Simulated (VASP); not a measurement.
Sn2PbSe3, 6 atoms in the cell. The typed cell holds 6 atoms: a = 4.296 Å, b = 4.296 Å, c = 10.527 Å, α = 90.00°, β = 90.00°, γ = 120.00°. The cell comes from a database or a generator and needn't be the stable form of this composition. The cell isn't the ideal one: atoms moved at random, drawn with an rms of 0.05 Å.

| Item | Value |
| --- | --- |
| Program | VASP 6.6.1 |
| Task | single point |
| Functional | PBE |
| Potentials or basis | VASP PAW PBE potentials, release 64 (Pb_d, Sn_d, Se) |
| Cutoff | 520 eV |
| k mesh | 7 × 7 × 3 |
| Occupations | fermi-dirac, width 0.05 eV |
| Spin | no spin polarisation |
| Further INCAR settings | ALGO = Normal; EDIFF = 1e-07; NBANDS = 39 |

Potentials or basis: VASP PAW PBE potentials, release 64 (Pb_d, Sn_d, Se).

Run with:

```console
$ cat potpaw_PBE.64/Pb_d/POTCAR potpaw_PBE.64/Sn_d/POTCAR potpaw_PBE.64/Se/POTCAR > POTCAR
$ mpirun -np 1 vasp_std > vasp.out
```

Hardware: 1 thread of AMD EPYC 9R45 (Zen 5) (shared host).

Task: Estimate the wall time of this run.

Result: Run time: 4.3 min on 1 thread of AMD EPYC 9R45 (Zen 5), with other jobs on the host, peak memory 0.53 GiB. Counts: scf iterations 14, k points 74.
